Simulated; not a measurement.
**NaFeO2-type KLuS2**

**The experiment.** The Crystallography Open Database holds a measured cell of trigonal KLuS2 (space group R-3m) at 301 K (2014, doi:10.1107/S2052520613034574): a, c = 3.949, 21.871 Å, 24.61 Å³/atom.

Computed with an electronic-structure code (plane waves, PAW, 420 eV cutoff): PBE, scalar-relativistic, no spin polarisation, 10×10×10 k-mesh, Gaussian smearing of 0.05 eV. The datasets are the program's generated set soft_2.

```
K Lu S
1.0
     1.98690    1.14714    7.34983
    -1.98690    1.14714    7.34983
     0.00000   -2.29427    7.34983
K Lu S
1 1 2
Direct
  0.50000 0.50000 0.50000
  0.00000 0.00000 0.00000
  0.26711 0.26711 0.26711
  0.73289 0.73289 0.73289
```

The start was a prototype's sites filled with these elements; the Crystallography Open Database holds the compound in this structure.

The geometry was relaxed with PBE and stays fixed; the gap of the first row includes a band path, the others are on their meshes. A negative pressure means that the level wants a smaller cell.

| level | k-mesh | gap (eV) | P (GPa) | f electrons (Löwdin) | rough cost (core-min) |
| --- | --- | --- | --- | --- | --- |
| PBE | 10×10×10 | 2.35 | 0.0 | 13.99 | – |

One more run on this cell gave a gap of 2.23 eV, a pressure of -2.5 GPa. Which level was it?
A. PBE with spin–orbit coupling (10×10×10)
B. r²SCAN (10×10×10, 500 eV)
C. PBEsol (10×10×10)
D. LDA (10×10×10)

C.

One more run on this cell gave a gap of 2.30 eV, a pressure of -0.1 GPa. Which level was it?
A. PBE with spin–orbit coupling (10×10×10)
B. LDA (10×10×10)
C. r²SCAN (10×10×10, 500 eV)
D. PBEsol (10×10×10)

A.

The levels offered and not asked for:
```
 level            k-mesh  gap (eV)  P (GPa)  f electrons (Löwdin)  rough cost (core-min)
   LDA          10×10×10      2.13     -4.6                 13.99                    0.4
r²SCAN  10×10×10, 500 eV      2.74     -1.0                 13.99                    1.1
```

**Why the levels differ.**

To first order a pressure P at this geometry moves the equilibrium volume by ΔV/V ≈ P/B0, with B0 = 45 GPa from PBE's equation of state: r²SCAN −0.96/44.9 = −2.1 %, about 24.6 Å³/atom; PBEsol −2.47/44.9 = −5.5 %, about 23.7 Å³/atom; LDA −4.55/44.9 = −10.1 %, about 22.6 Å³/atom (from 25.13). These are estimates, not relaxations, and those over 6 % overshoot where the cell shrinks, since it stiffens.

The database's cell has 24.61 Å³/atom; among these estimates r²SCAN comes closest.

The pressures rise from LDA over PBEsol to PBE. The gradient terms favour an uneven density and so weaken the binding; PBEsol's are smaller than PBE's, and LDA has none.

Spin–orbit coupling narrows the gap on the mesh by 0.05 eV: it mixes and splits the levels near the band edges, and the outer parts move into the gap.

**Comparison.** The computed cell (3.974, 22.049 Å, 25.13 Å³/atom) differs from the database's by +2.1 % in volume, about +0.7 % in length. PBE usually overestimates volumes by a few per cent. The static lattice also lacks zero-point motion and thermal expansion, roughly 1.1 to 2.8 % in volume at 301 K by Grüneisen's rule, γ·3k_BT/(B0·V0) with γ of 1 to 2.5, so its own overestimate is larger than the figure.

Semilocal functionals underestimate band gaps, commonly by a third or more.

Pressures are a third of the stress tensor's trace; costs are rough, on shared cores (Arm Neoverse V1).
